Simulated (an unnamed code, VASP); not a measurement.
KI: VASP beside the unnamed code

```xyz
2
Lattice="0.0000 3.5328 3.5328 3.5328 0.0000 3.5328 3.5328 3.5328 0.0000" Properties=species:S:1:pos:R:3 pbc="T T T"
I     3.5328    3.5328    3.5328
K     0.0000    0.0000    0.0000
```

Alike in both runs: task relaxation of cell and atoms; functional RPBE; k mesh 7 × 7 × 7; occupations fermi-dirac, width 0.05 eV; no spin polarisation.

|  | VASP | unnamed code |
| --- | --- | --- |
| version | VASP 6.6.1 | unnamed code |
| potentials or method | VASP PAW PBE potentials, release 64 (I, K_sv) | unnamed-code PAW |
| plane-wave cutoff (eV) | 600 | 420 |
| valence electrons in the cell | 16 | 26 |

|  | VASP | unnamed code | unnamed code less VASP |
| --- | --- | --- | --- |
| gap on the k mesh at the Fermi level, each at its own relaxed structure (eV) | 3.94 | 3.95 | +0.005 |
| relaxed volume (Å³/atom) | 51.19 | 51.06 | -0.129 |
| relaxed cell length with the largest relative difference (Å) | 5.251 | 5.247 | -0.0044 |
| energy change over the relaxation (meV/atom) | -35 | -34 | +0.9 |

The two sets of potentials don't hold the same shells in valence.

Caveats: the volume moved by over 15 %; spin-orbit coupling is left out, which moves the levels of the heavy elements; the PAW data sets were made with another functional, which shifts forces and pressure a little (VASP); an odd mesh through Γ misses points on the zone boundary, where band edges often lie (VASP); odd divisions of the mesh miss points on the zone boundary, where band edges often lie, so the gap on the mesh can be too wide (unnamed code); the plane-wave basis is chosen anew once the cell has moved, so the energies of steps on either side of that aren't comparable (unnamed code); the PAW data sets come from PBE, with cores solved anew for the run's functional, which leaves a small shift of forces and pressure (unnamed code). A hybrid or GW would open this gap; RPBE tends to underestimate it.

Run times:

|  | VASP | unnamed code |
| --- | --- | --- |
| wall time | not given | 6.2 s |
| run on | 1 core | 2 threads |
| processor | Intel Xeon Platinum 8488C (Sapphire Rapids) | Arm Neoverse V1 |
| launch command | `mpirun -np 1 vasp_std > vasp.out` | `dft run input.yaml --threads 2 --pin off --max-ram 5632MiB --backend cpu --events-out ev --progress --plain --runs-dir out` |

Each run was timed once on a shared host, so it is rough. The unnamed code's time covers its whole relaxation, of 5 steps. The unnamed code was a development build.
